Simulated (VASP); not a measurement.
# YAs (Fm-3m) in VASP: notebook

One crystal, YAs, is run at these levels: PBE, PBEsol+rVV10+U; tasks: single point.

Program: VASP 6.6.1. These are calculated values, not measurements. Logs are shortened: lines on timing, memory, paths and dates and some standing lists are left out, and cuts for length are marked.

## (1) The structure

The structure is cubic, space group Fm-3m (No. 225). The conventional cell has a = 5.810 Å, b = 5.810 Å, c = 5.810 Å, α = 90.00°, β = 90.00°, γ = 90.00°. Y (site symmetry m-3m) is surrounded by 6 As at 2.90 Å. As (site symmetry m-3m) is surrounded by 6 Y at 2.90 Å.

## (2) Single point, PBE

INCAR

```
PREC = Accurate
ENCUT = 520
EDIFF = 1E-6
ISMEAR = 0
SIGMA = 0.1
LREAL = False
LASPH = True
NELM = 80
ALGO = Normal
ISIF = 2
LWAVE = False
LCHARG = False
GGA = PE
```

KPOINTS

```
Automatic mesh
0
Gamma
  8 8 8
```

POSCAR

```
YAs
1.0
    0.0000000000      2.9050000000      2.9050000000
    2.9050000000      0.0000000000      2.9050000000
    2.9050000000      2.9050000000      0.0000000000
Y As
1 1
Cartesian
    2.9050000000      2.9050000000      2.9050000000
    0.0000000000      0.0000000000      0.0000000000
```

Potentials or basis: VASP PAW PBE potentials, release 64 (Y_sv, As).

The run is started by

```bash
$ cat potpaw_PBE.64/Y_sv/POTCAR potpaw_PBE.64/As/POTCAR > POTCAR
$ mpirun -np 1 vasp_std > vasp.out
```

OUTCAR:

```text
PREC = Accurate
   ENCUT = 520
   EDIFF = 1E-6
   ISMEAR = 0
   LREAL = False
   LASPH = True
   NELM = 80
   ISIF = 2
   GGA = PE

 ion  position               nearest neighbor table
   1  0.500  0.500  0.500-   2 2.90   2 2.90   2 2.90   2 2.90   2 2.90   2 2.90
   2  0.000  0.000  0.000-   1 2.90   1 2.90   1 2.90   1 2.90   1 2.90   1 2.90

  LATTYP: Found a face centered cubic cell.
 ALAT       =     5.8100000000

  Lattice vectors:

 A1 = (   0.0000000000,   2.9050000000,   2.9050000000)
 A2 = (   2.9050000000,   0.0000000000,   2.9050000000)
 A3 = (   2.9050000000,   2.9050000000,   0.0000000000)

Analysis of symmetry for initial positions (statically):
=====================================================================
 Subroutine PRICEL returns:
 Original cell was already a primitive cell.

 Routine SETGRP: Setting up the symmetry group for a
 face centered cubic supercell.

 Subroutine GETGRP returns: Found 48 space group operations
 (whereof 48 operations were pure point group operations)
 out of a pool of 48 trial point group operations.

The static configuration has the point symmetry O_h .

Analysis of symmetry for dynamics (positions and initial velocities):
=====================================================================
 Subroutine PRICEL returns:
 Original cell was already a primitive cell.

 Routine SETGRP: Setting up the symmetry group for a
 face centered cubic supercell.

 Subroutine GETGRP returns: Found 48 space group operations
 (whereof 48 operations were pure point group operations)
 out of a pool of 48 trial point group operations.

The dynamic configuration has the point symmetry O_h .

 Subroutine INISYM returns: Found 48 space group operations
 (whereof 48 operations are pure point group operations),
 and found     1 'primitive' translations

----------------------------------------------------------------------------------------

                                     Primitive cell

  volume of cell :      49.0307

  direct lattice vectors                    reciprocal lattice vectors
     0.000000000  2.905000000  2.905000000    -0.172117040  0.172117040  0.172117040
     2.905000000  0.000000000  2.905000000     0.172117040 -0.172117040  0.172117040
     2.905000000  2.905000000  0.000000000     0.172117040  0.172117040 -0.172117040

  length of vectors
     4.108290399  4.108290399  4.108290399     0.298115457  0.298115457  0.298115457

  position of ions in fractional coordinates (direct lattice)
     0.500000000  0.500000000  0.500000000
     0.000000000  0.000000000  0.000000000

  ion indices of the primitive-cell ions
   primitive index   ion index
                 1           1
                 2           2

----------------------------------------------------------------------------------------

 KPOINTS: Automatic mesh

Automatic generation of k-mesh.
 Grid dimensions read from file:
 generate k-points for:    8    8    8

 Generating k-lattice:

  Cartesian coordinates                     Fractional coordinates (reciprocal lattice)
    -0.021514630  0.021514630  0.021514630     0.125000000  0.000000000  0.000000000
     0.021514630 -0.021514630  0.021514630     0.000000000  0.125000000  0.000000000
     0.021514630  0.021514630 -0.021514630     0.000000000  0.000000000  0.125000000

  Length of vectors
     0.037264432  0.037264432  0.037264432

  Shift w.r.t. Gamma in fractional coordinates (k-lattice)
     0.000000000  0.000000000  0.000000000

 Subroutine IBZKPT returns following result:
 ===========================================

 Found     29 irreducible k-points:

 Following reciprocal coordinates:
            Coordinates               Weight
  0.000000  0.000000  0.000000      1.000000
  0.125000  0.000000  0.000000      8.000000
  0.250000  0.000000  0.000000      8.000000
  0.375000  0.000000  0.000000      8.000000
  0.500000  0.000000  0.000000      4.000000
  0.125000  0.125000  0.000000      6.000000
[... 21 lines left out ...]
 -0.375000  0.500000  0.125000     12.000000
 -0.250000  0.500000  0.250000      6.000000
   k-points           NKPTS =     29   k-points in BZ     NKDIM =     29   number of bands    NBANDS=     12
   number of dos      NEDOS =    301   number of ions     NIONS =      2
   total plane-waves  NPLWV =  32768
   dimension x,y,z NGX =    32 NGY =   32 NGZ =   32
   dimension x,y,z NGXF=    64 NGYF=   64 NGZF=   64
   ions per type =               1   1
   NGX,Y,Z   is equivalent  to a cutoff of  12.95, 12.95, 12.95 a.u.
   NGXF,Y,Z  is equivalent  to a cutoff of  25.90, 25.90, 25.90 a.u.
 SYSTEM =  unknown system
   PREC   = accura    normal or accurate (medium, high low for compatibility)
   ISTART =      0    job   : 0-new  1-cont  2-samecut
   ICHARG =      2    charge: 1-file 2-atom 10-const
   ISPIN  =      1    spin polarized calculation?
   LNONCOLLINEAR =      F non collinear calculations
   LSORBIT =      F    spin-orbit coupling
   LASPH  =      T    aspherical Exc in radial PAW
   ENCUT  =  520.0 eV  38.22 Ry    6.18 a.u.   7.64  7.64  7.64*2*pi/ulx,y,z
   NELM   =     80;   NELMIN=  2; NELMDL= -5     # of ELM steps
   EDIFF  = 0.1E-05   stopping-criterion for ELM
   LREAL  =      F    real-space projection
   EDIFFG = 0.1E-04   stopping-criterion for IOM
   NSW    =      0    number of steps for IOM
   IBRION =     -1    ionic relax: 0-MD 1-quasi-New 2-CG
   NFREE  =      0    steps in history (QN), initial steepest desc. (CG)
   ISIF   =      2    stress and relaxation
   ISYM   =      2    0-nonsym 1-usesym 2-fastsym
   POTIM  = 0.5000    time-step for ionic-motion
   TEBEG  =    0.0;   TEEND  =   0.0 temperature during run
   PSTRESS=    0.0 pullay stress
   NELECT =      16.0000    total number of electrons
   NUPDOWN=      -1.0000    fix difference up-down
   EMIN   =  10.00;   EMAX   =-10.00  energy-range for DOS
   EFERMI =   0.00;   METHOD = LEGACY
   ISMEAR =     0;   SIGMA  =   0.10  broadening in eV -4-tet -1-fermi 0-gaus
   EFERMI_NEDOS =   21; number of points for ismear=-14 and -15
   IALGO  =     38    algorithm
   IMIX   =      4    mixing-type and parameters
     AMIX     =   0.40;   BMIX     =  1.00
     AMIX_MAG =   1.60;   BMIX_MAG =  1.00
  volume/ion in A,a.u.               =      24.52       165.44
  Fermi-wavevector in a.u.,A,eV,Ry     =   1.127090  2.129892 17.283922  1.270332
  Thomas-Fermi vector in A             =   2.263775
   LORBIT       =      0    0 simple, 1 ext, 2 COOP (PROOUT), +10 PAW based schemes
   GGA     = PE    functional components
   LHFCALC =     F    Hartree Fock is set to
   AEXX    =    0.0000 exact exchange contribution
   IVDW    =     0    specifies the selected vdW correction
   LEPSILON=     F    determine dielectric tensor
   LRPA    =     F    only Hartree local field effects (RPA)
 non-spin polarized calculation
 Gauss-broadening in eV      SIGMA  =   0.10
  energy-cutoff  :      520.00
  volume of cell :       49.03
 maximum number of plane-waves:      1363
   NGX = 15   NGY = 15   NGZ = 15

 number of electron      16.0000000 magnetization

 Free energy of the ion-electron system (eV)
  ---------------------------------------------------
  ext. energy  EPLUGINS =         0.00000000
  ---------------------------------------------------
  free energy    TOTEN  =       -14.23627736 eV

  energy without entropy =      -14.23469146  energy(sigma->0) =      -14.23548441

 E-fermi :   3.9167     XC(G=0):  -9.9901

 val. band max:        3.9101578358   @ k =   0.1250   0.1250   0.0000
 cond. band min:       4.3507388147   @ k =   0.2500   0.2500   0.0000
 fundamental gap:      0.4405809789
 Fermi energy:         3.9166918517

 k-point     1 :       0.0000    0.0000    0.0000
  band No.  band energies     occupation
      1     -38.3966      2.00000
      2     -18.3337      2.00000
      3     -18.3337      2.00000
      4     -18.3337      2.00000
      5      -6.9134      2.00000
      6       4.5212      0.00000
      7       4.5212      0.00000
      8       4.5212      0.00000
      9       5.4344      0.00000
     10       5.4344      0.00000
     11       5.4344      0.00000
     12       6.1804      0.00000

 k-point     2 :       0.1250    0.0000    0.0000
  band No.  band energies     occupation
      1     -38.3947      2.00000
      2     -18.3648      2.00000
      3     -18.3360      2.00000
      4     -18.3360      2.00000
      5      -6.7431      2.00000
      6       3.2191      2.00000
      7       3.7418      1.98661
      8       3.7418      1.98661
      9       5.7279      0.00000
     10       5.7279      0.00000
     11       5.8110      0.00000
     12       7.1771      0.00000

 k-point     3 :       0.2500    0.0000    0.0000
  band No.  band energies     occupation
      1     -38.3904      2.00000
      2     -18.4386      2.00000
      3     -18.3414      2.00000
      4     -18.3414      2.00000
      5      -6.2921      2.00000
      6       1.5273      2.00000
      7       2.8252      2.00000
      8       2.8252      2.00000
      9       6.1290      0.00000
     10       6.3572      0.00000
     11       6.3572      0.00000
     12       8.9100      0.00000

 k-point     4 :       0.3750    0.0000    0.0000
  band No.  band energies     occupation
      1     -38.3860      2.00000
      2     -18.5105      2.00000
      3     -18.3468      2.00000
      4     -18.3468      2.00000
      5      -5.7549      2.00000
      6       0.2342      2.00000
      7       2.2375      2.00000
      8       2.2375      2.00000
      9       6.7749      0.00000
     10       7.2143      0.00000
     11       7.2143      0.00000
     12       9.4237      0.00000

 k-point     5 :       0.5000    0.0000    0.0000
  band No.  band energies     occupation
      1     -38.3842      2.00000
      2     -18.5397      2.00000
      3     -18.3491      2.00000
      4     -18.3491      2.00000
      5      -5.4907      2.00000
      6      -0.2782      2.00000
      7       2.0375      2.00000
      8       2.0375      2.00000
      9       7.7339      0.00000
     10       7.7339      0.00000
     11       7.7567      0.00000
     12       8.0735      0.00000
[... 303 lines left out ...]
      1     -38.3805      2.00000
      2     -18.4743      2.00000
      3     -18.4291      2.00000
      4     -18.3880      2.00000
      5      -5.7223      2.00000
      6       1.0901      2.00000
      7       1.7268      2.00000
      8       2.2890      2.00000
      9       5.9028      0.00000
     10       7.5227      0.00000
     11       8.1655      0.00000
     12       8.5627      0.00000

 k-point    27 :      -0.2500    0.3750    0.1250
  band No.  band energies     occupation
      1     -38.3812      2.00000
      2     -18.4713      2.00000
      3     -18.4359      2.00000
      4     -18.3756      2.00000
      5      -5.6734      2.00000
      6       0.8178      2.00000
      7       1.7397      2.00000
      8       2.1807      2.00000
      9       6.8512      0.00000
     10       6.8724      0.00000
     11       8.0728      0.00000
     12       8.3581      0.00000

 k-point    28 :      -0.3750    0.5000    0.1250
  band No.  band energies     occupation
      1     -38.3799      2.00000
      2     -18.4824      2.00000
      3     -18.4133      2.00000
      4     -18.4023      2.00000
      5      -5.8409      2.00000
      6       1.3364      2.00000
      7       2.3236      2.00000
      8       2.3989      2.00000
      9       5.0259      0.00000
     10       7.6249      0.00000
     11       8.1232      0.00000
     12       8.4924      0.00000

 k-point    29 :      -0.2500    0.5000    0.2500
  band No.  band energies     occupation
      1     -38.3799      2.00000
      2     -18.4478      2.00000
      3     -18.4478      2.00000
      4     -18.4057      2.00000
      5      -5.7173      2.00000
      6       1.6526      2.00000
      7       1.6526      2.00000
      8       1.7287      2.00000
      9       6.7985      0.00000
     10       6.7985      0.00000
     11       7.8096      0.00000
     12       8.4962      0.00000

------------------------ aborting loop because EDIFF is reached ----------------------------------------

  FORCE on cell =-STRESS in cart. coord.  units (eV):
  Direction    XX          YY          ZZ          XY          YZ          ZX
  --------------------------------------------------------------------------------------
  -------------------------------------------------------------------------------------
  Total        0.1926176      0.1926176      0.1926176      0.0000000      0.0000000      0.0000000
  in kB        6.2941653      6.2941653      6.2941653      0.0000000      0.0000000      0.0000000
  external PRESSURE =       6.2941653 kB  Pullay stress =       0.0000000 kB

 VOLUME and BASIS-vectors are now :
 -----------------------------------------------------------------------------
  energy-cutoff  :      520.00
  volume of cell :       49.03
      direct lattice vectors                 reciprocal lattice vectors
     0.000000000  2.905000000  2.905000000    -0.172117040  0.172117040  0.172117040
     2.905000000  0.000000000  2.905000000     0.172117040 -0.172117040  0.172117040
     2.905000000  2.905000000  0.000000000     0.172117040  0.172117040 -0.172117040

 POSITION                                       TOTAL-FORCE (eV/Angst)
 -----------------------------------------------------------------------------------
      2.90500      2.90500      2.90500         0.000000      0.000000      0.000000
      0.00000      0.00000      0.00000         0.000000      0.000000      0.000000
 -----------------------------------------------------------------------------------
    total drift:                                0.000000     -0.000000      0.000000

  FREE ENERGIE OF THE ION-ELECTRON SYSTEM (eV)
  ---------------------------------------------------
  free  energy   TOTEN  =       -14.2362773630 eV

  energy  without entropy=      -14.2346914605  energy(sigma->0) =      -14.23548441
```

It took 14 s on 1 thread of Intel Xeon Platinum 8559C (Emerald Rapids), shared host; peak memory 0.19 GiB.

Results:

```
Free energy            : -14.2363 eV
Pressure               : 0.6 GPa
Band gap on the k mesh : none (metal or under the smearing width)
```

(Continued in part 2 of 2.)
